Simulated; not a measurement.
Rb: one input, then a changed one

Structure: COD 9012874, as refined from experiment and not relaxed. The listed cell was then made from it by scaling, straining or moving an atom.

First run: DFT, PBE, all-electron LAPW, scalar-relativistic.

Command: `dft run input.yaml --threads 1 --pin off --max-ram 2048MiB --backend cpu --events-out ev --progress --plain --runs-dir out` The run took about 1.1 s on 1 thread of a shared machine.

```yaml
crystal:
  lattice:
    - [-2.7492058961, 2.7492058961, 2.7492058961]
    - [2.7492058961, -2.7492058961, 2.7492058961]
    - [2.7492058961, 2.7492058961, -2.7492058961]
  atoms:
    - { symbol: Rb, position: [0.0, 0.0, 0.0] }
kpoints:
  mp_grid: { grid: [8, 8, 8] }
scf:
  occupations: { method: fermi_dirac, width: 0.05 }
hamiltonian:
  xc: pbe
  pseudopotentials: { kind: all_electron, lapw: { basis_error: 0.001 } }
output:
  forces: true
  stress: true
  eigenvalues: true
```

Result: converged; pressure 0.32 GPa; 7 SCF iterations.

The input is then changed:

```diff
@@ -9,7 +9,7 @@
   mp_grid: { grid: [8, 8, 8] }
 scf:
-  occupations: { method: fermi_dirac, width: 0.05 }
+  occupations: { method: cold, width: 0.3 }
 hamiltonian:
-  xc: pbe
+  xc: r2scan
   pseudopotentials: { kind: all_electron, lapw: { basis_error: 0.001 } }
 output:
```

(1) What does the second run give?

Answers

(1) It converged; pressure 0.45 GPa; 7 SCF iterations.
